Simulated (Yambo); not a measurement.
A run of Yambo 5.3.0 is set up as follows.

Contents of optics1.in:

```
optics
chi
Chimod= "HARTREE"
% BndsRnXd
 1 | 29 |
%
NGsBlkXd= 3 Ry
% LongDrXd
 0 | 0 | 1 |
%
% QpntsRXd
 1 | 1 |
%
% EnRngeXd
 0 | 20 | eV
%
% DmRngeXd
 0.05 | 0.05 | eV
%
ETStpsXd= 300
```

scf.in

```
&CONTROL
  calculation = 'scf'
  prefix = 'pwscf'
  outdir = './tmp'
  pseudo_dir = './pseudo'
/
&SYSTEM
  ibrav = 0
  nat = 2
  ntyp = 2
  ecutwfc = 44
  nbnd = 9
  occupations = 'smearing'
  smearing = 'fd'
  degauss = 0.00367493
  force_symmorphic = .true.
/
&ELECTRONS
  conv_thr = 4d-10
  electron_maxstep = 120
  mixing_beta = 0.5
/
ATOMIC_SPECIES
P     30.9738 P.upf
Al    26.9815 Al.upf
CELL_PARAMETERS angstrom
   0.0000000000    2.7255000000    2.7255000000
   2.7255000000    0.0000000000    2.7255000000
   2.7255000000    2.7255000000    0.0000000000
ATOMIC_POSITIONS crystal
P      0.7500000000    0.7500000000    0.7500000000
Al     0.0000000000    0.0000000000    0.0000000000
K_POINTS automatic
24 24 24 0 0 0
```

File nscf.in:

```
&CONTROL
  calculation = 'nscf'
  prefix = 'pwscf'
  outdir = './tmp'
  pseudo_dir = './pseudo'
/
&SYSTEM
  ibrav = 0
  nat = 2
  ntyp = 2
  ecutwfc = 44
  nbnd = 34
  occupations = 'fixed'
  force_symmorphic = .true.
/
&ELECTRONS
  conv_thr = 1d-08
  diago_full_acc = .true.
  diago_thr_init = 1d-06
/
ATOMIC_SPECIES
P     30.9738 P.upf
Al    26.9815 Al.upf
CELL_PARAMETERS angstrom
   0.0000000000    2.7255000000    2.7255000000
   2.7255000000    0.0000000000    2.7255000000
   2.7255000000    2.7255000000    0.0000000000
ATOMIC_POSITIONS crystal
P      0.7500000000    0.7500000000    0.7500000000
Al     0.0000000000    0.0000000000    0.0000000000
K_POINTS automatic
24 24 24 0 0 0
```

Potentials or basis: PseudoDojo 0.4.1 SR PBEsol standard.

Run with:

```console
$ OMP_NUM_THREADS=1 pw.x -in scf.in > scf.out
$ OMP_NUM_THREADS=1 pw.x -in nscf.in > nscf.out
$ cd tmp/pwscf.save; p2y; mv SAVE ../..; cd ../..
$ OMP_NUM_THREADS=1 yambo
$ OMP_NUM_THREADS=1 yambo -F optics1.in -J optics1 -C optics1_out
```

Problem. Predict the absorption peak.

Solution. 4.35 eV.

Problem. Estimate the electronic dielectric constant along the field.

Solution. 7.84.

Problem. What does it give for the band gap on the k mesh, mean-field level?

Solution. 1.43 eV, indirect (least direct gap 3.21 eV).

Problem. Predict the electronic dielectric constant along the field, independent particles.

Solution. 9.02.

Dielectric function (along the field direction of the input):
```tsv
energy (eV)	real part	imaginary part
0.27	7.86	0.07
0.74	8.00	0.07
1.27	8.34	0.08
1.74	8.86	0.10
2.27	9.84	0.15
2.74	11.37	0.24
3.28	15.38	0.80
3.75	20.73	10.45
4.28	18.95	23.61
4.82	-4.99	18.54
5.28	-0.76	9.96
5.82	-3.08	10.24
6.29	-4.06	8.32
6.82	-3.71	5.95
7.29	-3.54	3.77
7.83	-2.75	3.25
8.36	-2.12	2.33
8.83	-2.01	2.90
9.36	-1.90	1.89
9.83	-1.95	1.53
10.37	-1.44	1.36
10.84	-1.63	1.35
11.37	-1.12	0.95
11.84	-1.02	0.66
12.37	-0.83	0.69
12.91	-0.72	0.51
13.38	-0.57	0.53
13.91	-0.38	0.35
14.38	-0.28	0.35
14.92	-0.16	0.32
15.38	-0.07	0.34
15.92	0.03	0.31
16.45	0.07	0.31
16.92	0.12	0.29
17.46	0.07	0.28
17.93	0.18	0.22
18.46	0.19	0.23
18.93	0.24	0.19
19.46	0.26	0.17
20.00	0.32	0.13
```

Caveat: these spectra lack excitons.

**Experimental background.**

From a printed reference work, data compilation, for a bulk crystal of AlP at 4.2 K: band gap 2.505 eV (indirect).

Against the measured gap of AlP, 2.505 eV (indirect; 4.2 K; a printed reference work, data compilation), the calculated 1.43 eV is off by -1.08 eV. The value is that of PBEsol on a finite k mesh, which can miss the band edges, without temperature or zero-point motion. Semilocal functionals fall short of measured gaps as a rule.

Run time: the Yambo run behind this (2 atoms in its input) needed 89 s on one thread of Arm Neoverse V1. The host was shared with other jobs. The ground-state run before it isn't counted.
